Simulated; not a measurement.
## GaP: the effect of functional

GaP:

```
CELL_PARAMETERS angstrom
0.00000 2.70696 2.70696
2.70696 0.00000 2.70696
2.70696 2.70696 0.00000
ATOMIC_POSITIONS crystal
Ga 0.00000 0.00000 0.00000
P 0.75000 0.75000 0.75000
```

The cell isn't the ideal one: volume scaled by 0.98.

Alike in all runs:

* Program: an electronic-structure code
* Task: single point
* Potentials or basis: all-electron LAPW, scalar-relativistic
* Basis error allowed: 0.001 eV/atom
* k mesh: 8 × 8 × 8
* Occupations: fermi-dirac, width 0.05 eV
* Spin: no spin polarisation

Question: One run gave: gap on the mesh 1.46 eV; pressure -1.1 GPa. Which functional did it use?
A. LDA
B. PBEsol
C. r2SCAN

Answer: A.

```tsv
functional	cutoff	gap on the mesh (eV)	pressure (GPa)
LDA	284 eV (chosen from the basis error)	1.46	-1.1
PBEsol	283 eV (chosen from the basis error)	1.47	1.2
r2SCAN	283 eV (chosen from the basis error)	1.87	1.9
```

A k mesh can miss the band edges.

Wall time of the runs with 2 atoms in the input: LDA single point, 11 s; PBEsol single point, 11 s; r2SCAN single point, 14 s. They ran on one thread of Arm Neoverse V1. The times give a sense of scale, and aren't a controlled comparison. The hosts were shared, and the program was a development build.
